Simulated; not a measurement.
InGaP2: the effect of functional

Crystal: InGaP2.

```xyz
4
Lattice="2.0138 1.1626 6.5898 -2.0138 1.1626 6.5898 0.0000 -2.3253 6.5898" Properties=species:S:1:pos:R:3 pbc="T T T"
In    0.0000    0.0000    9.8798
Ga    0.0000    0.0000   19.7651
P     0.0000    0.0000    7.3155
P     0.0000    0.0000   17.4055
```

The cell comes from a database or a generator and needn't be the stable form of this composition.

The cell isn't the ideal one: volume scaled by 0.98.

Alike in all runs:

| Quantity | Value |
| --- | --- |
| Program | unnamed code |
| Task | single point |
| Potentials or basis | all-electron LAPW, scalar-relativistic |
| Basis error allowed | 0.002 eV/atom |
| k mesh | 8 × 8 × 8 |
| Occupations | fermi-dirac, width 0.05 eV |
| Spin | no spin polarisation |

Task: One run gave: gap on the mesh 1.06 eV; pressure -0.5 GPa; largest force 0.06 eV/Å. Which functional did it use?
A. r2SCAN
B. PBEsol
C. LDA

Result: A.

| functional | cutoff | gap on the mesh (eV) | pressure (GPa) | largest force (eV/Å) |
| --- | --- | --- | --- | --- |
| LDA | 255 eV (chosen from the basis error) | 0.47 | -3.1 | 0.06 |
| PBEsol | 254 eV (chosen from the basis error) | 0.59 | -1.3 | 0.07 |
| r2SCAN | 254 eV (chosen from the basis error) | 1.06 | -0.5 | 0.06 |

Caveats: spin-orbit coupling is left out, which moves the levels of the heavy elements.

A k mesh can miss the band edges.

Runs at the PBE level aren't shown here.

Wall time of the runs with 4 atoms in the input: PBEsol single point, 53 s; LDA single point, 57 s; r2SCAN single point, 59 s. They ran on 2 threads of Intel Xeon at 2.7 GHz. Launch command: `dft run input.yaml --threads 2 --pin off --max-ram 6144MiB --backend cpu --events-out ev --progress --plain --runs-dir out`. Each time covers all that its run computed. The hosts were shared, and the program was a development build.
